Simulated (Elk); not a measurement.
Files that Elk wrote for AgPt, in atomic units. Theory: Elk 11.2.3 with local patches, DFT, PBE, all-electron APW+lo, Dirac cores, scalar-relativistic bands.

```
CELL_PARAMETERS angstrom
1.39767 0.80695 4.74650
-1.39767 0.80695 4.74650
0.00000 -1.61389 4.74650
ATOMIC_POSITIONS crystal
Ag 0.00000 0.00000 0.00000
Pt 0.50000 0.50000 0.50000
```

Structure from Materials Project entry mp-1229015 (possibly hypothetical), not relaxed further.

Sampling and basis: a Γ-centred 14×14×14 k mesh, Fermi–Dirac smearing of 0.0272 eV, R·Kmax = 8 on the mean sphere radius, lmax = 10, no spin polarisation; no run of a second program bears this one out, and levels, gaps and moments can depend on Elk's basis and start.

Spin polarisation is left out, and whether a magnetic state lies lower isn't shown here.

EVALCORE.OUT

```
Species :    1 (Ag), atom :    1
 n =  1, l =  0, k =  1 :   -929.8663028    
 n =  2, l =  0, k =  1 :   -136.4680006    
 n =  2, l =  1, k =  1 :   -126.7821319    
 n =  2, l =  1, k =  2 :   -120.3386049    
 n =  3, l =  0, k =  1 :   -24.62545448    
 n =  3, l =  1, k =  1 :   -20.77307043    
 n =  3, l =  1, k =  2 :   -19.63579590    
 n =  3, l =  2, k =  2 :   -12.81830442    
 n =  3, l =  2, k =  3 :   -12.58926185    
Species :    2 (Pt), atom :    1
 n =  1, l =  0, k =  1 :   -2877.564189    
 n =  2, l =  0, k =  1 :   -504.7224598    
 n =  2, l =  1, k =  1 :   -483.6539394    
 n =  2, l =  1, k =  2 :   -420.1038939    
 n =  3, l =  0, k =  1 :   -118.1745010    
 n =  3, l =  1, k =  1 :   -108.7347591    
 n =  3, l =  1, k =  2 :   -94.76349079    
 n =  3, l =  2, k =  2 :   -79.07881444    
 n =  3, l =  2, k =  3 :   -76.06799569    
 n =  4, l =  0, k =  1 :   -25.00720729    
 n =  4, l =  1, k =  1 :   -21.00425509    
 n =  4, l =  1, k =  2 :   -17.67680074    
 n =  4, l =  2, k =  2 :   -11.12951529    
 n =  4, l =  2, k =  3 :   -10.51075099    
 n =  5, l =  0, k =  1 :   -3.231928103
```

EFG.OUT

```
(electric field gradient tensor is in Cartesian coordinates)
Species :    1 (Ag), atom :    1
 EFG tensor :
 -0.1981340585     -0.1121335535E-16 -0.2281404031E-16
 -0.1121335535E-16 -0.1981340585     -0.2639831248E-12
 -0.2281404031E-16 -0.2639831248E-12  0.3962681169    
 trace :   0.4163336342E-14
 eigenvalues :
 -0.1981340585     -0.1981340585      0.3962681169    
Species :    2 (Pt), atom :    1
 EFG tensor :
  0.1369046273     -0.6369660249E-16  0.1818559066E-16
 -0.6369660249E-16  0.1369046273     -0.4356266184E-12
  0.1818559066E-16 -0.4356266184E-12 -0.2738092546    
 trace :   0.4163336342E-14
 eigenvalues :
 -0.2738092546      0.1369046273      0.1369046273
```

LINENGY.OUT

```
Species : 1 (Ag), atom : 1
 APW functions :
  l = 0, energy derivative = 0 :   0.1500000000    
  l = 1, energy derivative = 0 :   0.1500000000    
  l = 2, energy derivative = 0 :   0.1500000000    
  l = 3, energy derivative = 0 :   0.1500000000    
  l = 4, energy derivative = 0 :   0.1500000000    
  l = 5, energy derivative = 0 :   0.1500000000    
  l = 6, energy derivative = 0 :   0.1500000000    
  l = 7, energy derivative = 0 :   0.1500000000    
  l = 8, energy derivative = 0 :   0.1500000000    
  l = 9, energy derivative = 0 :   0.1500000000    
  l = 10, energy derivative = 0 :   0.1500000000    
 local-orbital functions :
  l.o. = 1, l = 0, energy derivative = 0 :   0.1500000000    
  l.o. = 1, l = 0, energy derivative = 1 :   0.1500000000    
  l.o. = 2, l = 1, energy derivative = 0 :   0.1500000000    
  l.o. = 2, l = 1, energy derivative = 1 :   0.1500000000    
  l.o. = 3, l = 2, energy derivative = 0 :   0.1500000000    
  l.o. = 3, l = 2, energy derivative = 1 :   0.1500000000    
  l.o. = 4, l = 0, energy derivative = 0 :   0.1500000000    
  l.o. = 4, l = 0, energy derivative = 0 :   -3.003984779    
  l.o. = 5, l = 1, energy derivative = 0 :   0.1500000000    
  l.o. = 5, l = 1, energy derivative = 0 :   -1.660714504    
  l.o. = 6, l = 2, energy derivative = 0 :   0.1500000000    
  l.o. = 6, l = 2, energy derivative = 0 :   0.2746495051    
Species : 2 (Pt), atom : 1
 APW functions :
  l = 0, energy derivative = 0 :   0.1500000000    
  l = 1, energy derivative = 0 :   0.1500000000    
  l = 2, energy derivative = 0 :   0.1500000000    
  l = 3, energy derivative = 0 :   0.1500000000    
  l = 4, energy derivative = 0 :   0.1500000000    
  l = 5, energy derivative = 0 :   0.1500000000    
  l = 6, energy derivative = 0 :   0.1500000000    
  l = 7, energy derivative = 0 :   0.1500000000    
  l = 8, energy derivative = 0 :   0.1500000000    
  l = 9, energy derivative = 0 :   0.1500000000    
  l = 10, energy derivative = 0 :   0.1500000000    
 local-orbital functions :
  l.o. = 1, l = 0, energy derivative = 0 :   0.1500000000    
  l.o. = 1, l = 0, energy derivative = 1 :   0.1500000000    
  l.o. = 2, l = 1, energy derivative = 0 :   0.1500000000    
  l.o. = 2, l = 1, energy derivative = 1 :   0.1500000000    
  l.o. = 3, l = 2, energy derivative = 0 :   0.1500000000    
  l.o. = 3, l = 2, energy derivative = 1 :   0.1500000000    
  l.o. = 4, l = 3, energy derivative = 0 :   0.1500000000    
  l.o. = 4, l = 3, energy derivative = 1 :   0.1500000000    
  l.o. = 5, l = 3, energy derivative = 0 :   0.1500000000    
  l.o. = 5, l = 3, energy derivative = 0 :   -2.074483083    
  l.o. = 6, l = 1, energy derivative = 0 :   0.1500000000    
  l.o. = 6, l = 1, energy derivative = 0 :   -1.546373461    
  l.o. = 7, l = 2, energy derivative = 0 :   0.1500000000    
  l.o. = 7, l = 2, energy derivative = 0 :   0.3627752558    
  l.o. = 8, l = 3, energy derivative = 0 :   0.1500000000    
  l.o. = 8, l = 3, energy derivative = 1 :   0.1500000000    
  l.o. = 8, l = 3, energy derivative = 2 :   0.1500000000
```

Question: Convert the first atom's largest eigenvalue in EFG.OUT to Vzz in SI units.

Answer: Elk prints second derivatives of an electron's potential energy, so Vzz = −(0.3963) × 9.7174×10²¹ V/m² = -3.85×10²¹ V/m².

Question: The reference level, the Fermi level, lies at 0.36413 Ha. How far below it, in eV, is the 3p1/2 level of the first atom?

Answer: 575.17 eV.

Timing: the Elk run behind this (2 atoms in its input) took 6.1 min (wall time) on one thread (processor not recorded).
